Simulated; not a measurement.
The system is HfS3.

```
CELL_PARAMETERS angstrom
5.13401 0.00000 0.00000
0.00000 3.59888 0.00000
-1.20588 0.00000 9.08945
ATOMIC_POSITIONS crystal
Hf 0.71442 0.25000 0.34864
Hf 0.28558 0.75000 0.65136
S 0.47284 0.75000 0.17805
S 0.52716 0.25000 0.82195
S 0.76230 0.75000 0.55190
S 0.23770 0.25000 0.44810
S 0.12427 0.25000 0.82182
S 0.87573 0.75000 0.17818
```

The cell is a database's computed one.

Base run:

```yaml
Program: an electronic-structure code
Functional: PBEsol
Potentials_or_basis: all-electron LAPW, scalar-relativistic
Cutoff: 284 eV
Density_cutoff: 1135 eV
Basis_error_allowed: 0.001 eV/atom
k_mesh: 5 × 7 × 3
Occupations: fermi-dirac, width 0.05 eV
Spin: no spin polarisation
```

Its results: band gap on the k mesh 1.00 eV, indirect (least direct gap 1.04 eV); pressure -1.5 GPa; largest force 0.339 eV/Å.

Question: The run is repeated on the same cell with these changes: functional from PBEsol to LDA; basis error allowed from 0.001 eV/atom to 0.002 eV/atom. What comes out?

Answer: Band gap on the k mesh 0.94 eV, indirect (least direct gap 0.98 eV); pressure -3.9 GPa; largest force 0.291 eV/Å.

Caveats: spin-orbit coupling is left out, which moves the levels of the heavy elements; an odd mesh through Γ misses points on the zone boundary, where band edges often lie (some runs); this functional lacks dispersion, which binds the layers, so the pressure and a relaxed spacing across them are unreliable (some runs).

Not every run made on this cell is shown here.

Wall-clock times with 8 atoms in the input: PBEsol single point, 22 s on 4 threads of Intel Xeon 6975P-C (Granite Rapids); LDA band structure, 64 s on 4 threads of AMD EPYC 7R43 (Zen 3). Launch command: `dft run input.yaml --threads 4 --pin off --max-ram 12288MiB --backend cpu --events-out ev --progress --plain --runs-dir out`. The times give a sense of scale, and aren't a controlled comparison. The hosts were shared with other jobs. The program was a development build.
